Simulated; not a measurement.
Ti2O: frozen-core PAW against all-electron methods

```xyz
3
Lattice="2.9194 0.0000 0.0000 -1.4597 2.5283 0.0000 0.0000 0.0000 4.6187" Properties=species:S:1:pos:R:3 pbc="T T T"
Ti    1.4597    0.8428    1.2874
Ti    0.0000    1.6855    3.3313
O     0.0000    0.0000    0.0000
```

Atoms are numbered in the order listed.

The cell comes from COD entry 1532773, which wasn't checked; take it as a given geometry. The listed cell was then made from it by scaling, straining or moving an atom.

All numbers are computed: DFT, PBEsol, PAW with the program's default frozen-core files, scalar-relativistic; DFT, PBEsol, all-electron PAW with datasets made for the crystal, scalar-relativistic; DFT, PBEsol, all-electron LAPW, scalar-relativistic.

For PAW: a Γ-centred 13×13×7 k mesh, Fermi–Dirac smearing of 0.05 eV, cutoff 420 eV, no spin polarisation; the PAW files were made with PBE, and the program remakes their frozen cores for this functional. The crystal-made all-electron datasets (AE datasets) take a cutoff of 400 eV at this cell. LAPW targets a basis error of 1 meV/atom. The runs share mesh, smearing and spin set-up. Plane-wave (PAW) pressures include the program's estimate of the Pulay term.

Stress and pressure are positive in compression.

| quantity | PAW | AE datasets | LAPW |
| --- | --- | --- | --- |
| pressure (GPa) | 9.26 | 9.26 | 9.26 |
| stress xx (GPa) | 5.43 | 5.45 | 5.45 |
| stress zz (GPa) | 16.92 | 16.90 | 16.90 |
| force on Ti1, z (eV/Å) | -1.506 | -1.506 | -1.506 |

Run times: 3 timed runs behind this (inputs of 3 atoms) needed 4.3 to 30 s of wall time each, on one thread of Intel Xeon Platinum 8488C (Sapphire Rapids). Launch command: `dft run input.yaml --threads 1 --pin off --max-ram 4096MiB --backend cpu --events-out ev --progress --plain --runs-dir out`. The hosts were shared with other jobs. The program was a development build.
